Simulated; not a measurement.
## LaH3O3: a ladder of calculations

Cell of run 1: a Materials Project structure (computed, not necessarily an observed phase), atoms as given.

Space group P2_1/m (No. 11); a = 6.5153, b = 3.8330, c = 6.5324 Å, β = 119.89°.

```csv
site,Wyckoff,site symmetry,x,y,z
La,2e,m,0.8333,0.7500,0.1674
H3,2e,m,0.7742,0.7500,0.6424
H4,2e,m,0.3635,0.7500,0.2221
H5,2e,m,0.3593,0.7500,0.6328
O9,2e,m,0.8900,0.7500,0.8088
O10,2e,m,0.4174,0.7500,0.1086
O11,2e,m,0.1921,0.7500,0.5808
```

One atom of each set is listed.

All runs are DFT with the program (plane waves and PAW, scalar-relativistic unless spin–orbit coupling is named, Γ-centred meshes, Fermi–Dirac smearing where given) in this cell.

Run 1: PBE, gradients read without the response of the cores, atoms as given; 420 eV, 4×6×4 k-points, smearing 0.02 eV.
Run 2: r2SCAN, gradients read without the response of the cores, atoms as given; 500 eV, 4×6×4 k-points, smearing 0.02 eV.
Run 3: PBE with spin–orbit coupling, gradients read without the response of the cores, atoms as given; 420 eV, 4×6×4 k-points, smearing 0.02 eV.

| run | La V_zz (η) | H3 V_zz (η) | O9 V_zz (η) | O10 V_zz (η) | O11 V_zz (η) |
| --- | --- | --- | --- | --- | --- |
| 1 | -4.75 (0.11) | 4.52 (0.01) | 12.79 (0.05) | 12.75 (0.06) | 12.81 (0.05) |
| 2 | -4.76 (0.11) | 4.45 (0.01) | 13.49 (0.05) | 13.45 (0.05) | 13.50 (0.05) |
| 3 | ? | ? | ? | ? | ? |

V_zz in 10²¹ V/m²; 5 of the 7 sets of like atoms are followed.

**Question.** Estimate the row of run 3.

**Answer.** La: -4.77 (0.11); H3: 4.52 (0.01); O9: 12.79 (0.05); O10: 12.75 (0.06); O11: 12.81 (0.05). It lies nearest to run 1, from whose tensors on these sites it differs by 0.02 at most (largest principal value of the difference, on La). Taken one at a time, the functional (r2SCAN with its higher cutoff) moves the tensors on these sites by up to 0.70 (largest principal value of the change, on O9), spin–orbit coupling by 0.02 (La).

Timing: 3 timed runs behind this (inputs of 14 atoms) took 17 s to 1.7 min of wall time each, on one thread of Intel Xeon 6975P-C (Granite Rapids). Launch command: `dft run input.yaml --threads 1 --pin off --max-ram 3072MiB --backend cpu --events-out ev --progress --plain --runs-dir out`. The hosts were shared, so the times are rough. The program was a development build.
